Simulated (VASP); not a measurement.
Set up this calculation in VASP 6.6.1, as the native input.

| Quantity | Value |
| --- | --- |
| Task | single point |
| Functional | PBE |
| Potentials or basis | VASP PAW PBE potentials, release 64 (Te, Ti_sv) |
| Cutoff | 520 eV |
| k mesh | 8 × 8 × 4 |
| Occupations | fermi-dirac, width 0.05 eV |
| Spin | no spin polarisation |
| Further INCAR settings | ALGO = Normal; EDIFF = 1e-07; NBANDS = 26 |

The structure of TiTe lies in POSCAR:

```
TiTe
1.0
    3.8420000000      0.0000000000      0.0000000000
   -1.9210000000      3.3272696013      0.0000000000
    0.0000000000      0.0000000000      6.4030000000
Te Ti
2 2
Direct
    0.6666666667      0.3333333333      0.7500000000
    0.3333333333      0.6666666667      0.2500000000
    0.0000000000      0.0000000000      0.5000000000
    0.0000000000      0.0000000000      0.0000000000
```

These files were run (other wordings do the same):

INCAR

```
SYSTEM = TiTe
PREC     = Accurate       ! precision mode
ENCUT    = 520            ! plane-wave cutoff, eV
EDIFF    = 1E-7           ! SCF threshold, eV
ISMEAR   = -1             ! smearing method
SIGMA    = 0.05           ! smearing width, eV
LREAL    = .FALSE.        ! projectors in reciprocal space
LASPH    = .TRUE.         ! aspherical terms in the spheres
NELM     = 60             ! most SCF steps
ALGO     = Normal         ! electronic algorithm
ISIF     = 2              ! what is computed and relaxed
LWAVE    = .FALSE.        ! write WAVECAR
LCHARG   = .TRUE.         ! write CHGCAR
GGA      = PE             ! functional
LELF     = .TRUE.         ! ELF
LVHAR    = .TRUE.       
NBANDS   = 26             ! bands
```

KPOINTS

```
Automatic mesh
0
G
  8 8 4
  0 0 0
```

Potentials or basis: VASP PAW PBE potentials, release 64 (Te, Ti_sv).

Run with:

```console
$ cat potpaw_PBE.64/Te/POTCAR potpaw_PBE.64/Ti_sv/POTCAR > POTCAR
$ mpirun -np 1 vasp_std > vasp.out
```

It gave:

The pressure is 7.9 GPa and the band gap on the k mesh is none (metal or under the smearing width).

Wall time 43 s on 1 thread of Intel(R) Xeon(R) Platinum 8559C (Emerald Rapids) (shared host), peak memory 0.22 GiB.
